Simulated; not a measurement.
**Calculated with an electronic-structure code: PbI$_{2}$, single run**

The input file (plane waves):

```yaml
crystal:
  lattice:
    - [2.28813888, 1.321055, 7.00852369]
    - [-2.28813888, 1.321055, 7.00852369]
    - [0.0, -2.64212004, 7.00852369]
  atoms:
    - { symbol: Pb, position: [0.0, 0.0, 0.0] }
    - { symbol: I, position: [0.245, 0.245, 0.245] }
    - { symbol: I, position: [0.755, 0.755, 0.755] }
  symmetry: { tolerance: 0.0003 }
kpoints:
  mp_grid: { grid: [5, 5, 5], shift: [0, 0, 0] }
magnetization:
  spin_polarized: false
scf:
  occupations: { method: fermi_dirac }
hamiltonian:
  pseudopotentials: { kind: paw, source: dft }
  xc: r2scan
basis:
  ecutwfc: 500
output:
  forces: true
  stress: true
  eigenvalues: true
```

Launch command:

```bash
dft run input.yaml --threads 1 --pin off --max-ram 2560MiB --backend cpu --events-out ev --progress --plain --runs-dir out
```

Origin of the cell: a database entry, scaled a little.

The smearing width isn't typed, so it takes its default of 0.1 eV.

Output (shortened):

```
Warning: crystal.lattice misses the space group found at crystal.symmetry.tolerance 3.0e-4 in a digit that the deck types, which is why this is a warning: making the lattice exact moves one o […]
Warning: basis.ecutwfc = 500 eV is below the records' recommended 580 eV, and the density's cutoff is lower with it unless basis.ecutrho_ratio is high enough to keep the records' density cuto […]
basis.fft_grid_basis auto: the FFT boxes are laid along the combinations [[1, 0, -1], [0, 1, -1], [0, 0, 1]] of the cell's own vectors, 4.576, 4.576 and 7.490 Å long. The dense box has 36×36×60 points. […]
Pseudopotentials: kind: paw
Pseudopotential: Pb, paw, valence charge 22, recommended cutoff 580 eV (normal), Pb.paw
Pseudopotential: I, paw, valence charge 17, recommended cutoff 520 eV (normal), I.paw
Functional definition: r2SCAN
  exchange = r2scan_x(k0 = k0, k1 = k1, a1 = a1)
  correlation = r2scan_c
Crystal: 3 atoms, lattice volume = 127.111 Å³
Basis set: ecut = 500 eV, 3229 PW (Γ), FFT grids on a1−a3, a2−a3, a3, exchange–correlation on 144×144×240 points (64 copies of the dense FFT grid, shifted against one another)
[… 11 lines left out …]
Initial density: superposition of atomic densities (chi_scale 0.1, normalization cell, long waves kept (reshape's long-wave potential 0.07 eV rms))
Functional: x = r2scan, c = r2scan; τ floored in thin density (d = 2e-4 eV/Å³)
SCF iter   1: F=—  HF=-30368.155636 eV  Δρ=1.94e-2  dr2=5.75e-1  dr2_τ=2.15e-2
SCF iter   2: F=—  HF=-30368.076020 eV  Δρ=8.24e-3  dr2=6.91e-2  dr2_τ=9.75e-3
SCF iter   3: F=—  HF=-30368.090271 eV  Δρ=3.55e-3  dr2=1.25e-2  dr2_τ=7.40e-4
SCF iter   4: F=—  HF=-30368.097872 eV  Δρ=6.02e-4  dr2=5.22e-4  dr2_τ=1.07e-4
SCF iter   5: F=—  HF=-30368.098034 eV  Δρ=1.95e-4  dr2=2.48e-5  dr2_τ=2.74e-6
SCF iter   6: F=—  HF=-30368.098056 eV  Δρ=2.15e-5  dr2=5.24e-7  dr2_τ=2.11e-8
SCF iter   7: F=-30368.098056 eV  HF=-30368.098056 eV  Δρ=6.54e-6  dr2=4.35e-8  dr2_τ=3.31e-9
SCF 1 converged in 7 iterations: F = -30368.098056 eV  dr2 = 4.35e-8
SCF converged after 7 iterations
Free energy (F): -30368.098056 eV
Harris-Foulkes:  -30368.098056 eV  (|F-HF|=3.16e-8)
Internal energy: -30368.098056 eV  (E = F + TS)
E sigma→0 (E₀):  -30368.098056 eV
Entropy (-TS):   -0.000000 eV (-0.000 meV/atom)
Fermi energy:    6.671894 eV
--- Per-component energies (eV) ---
  E_band       = -1626.756256
  E_kinetic    = 1359.479798
  E_local      = -12833.791644  (includes V_loc(G=0)·N_el)
  E_nonlocal   = 3320.147225
  E_hartree    = 4350.855248
  E_xc         = -627.418870
  E_vxc        = -657.154432  (∫ρ·V_xc dr)
  E_paw        = -20072.521192  (= ΣΔE_a)
  E_vpaw       = -1564.074754  (= ΣTr[D̂ρ^β])
  E_aug_tail   = -0.000099  (compensation charges beyond the density's cutoff)
  E_vtau       = 46.939054  (kinetic-family band-sum trace: ∫τ·v_τ [+ j·A + Jᵃ·Aᵃ] dr)
  E_ewald      = -5864.902849
  E_core_change = 0.054327  (= ΣΔE_core)
  E_smearing   = -0.000000  (= −TS)
  Σ components = -30368.098056   (vs F -30368.098056, Δ=0.00e0)
--- Forces (eV/Å), atoms counted from 1 ---
  atom   1  Pb    -0.000000    -0.000000     0.000000
  atom   2  I     -0.000000     0.000000    -0.039961
  atom   3  I      0.000000    -0.000000     0.039961
  max |Σ_I F_I| component: 1.85e-17 eV/Å
--- Stress (GPa, compression-positive) ---
        0.866660       0.000000       0.000000
        0.000000       0.866660      -0.000000
        0.000000      -0.000000       1.025635
  P = ⅓ Tr σ = 0.9197 GPa (9.197 kbar)
```

Caveats: no spin-orbit coupling, though heavy elements are present; the cutoff lies below the datasets' advice.

It ran for 11 s on 1 thread of Arm Neoverse V2, on a shared host, peak memory 0.71 GiB, from the program's own first density.
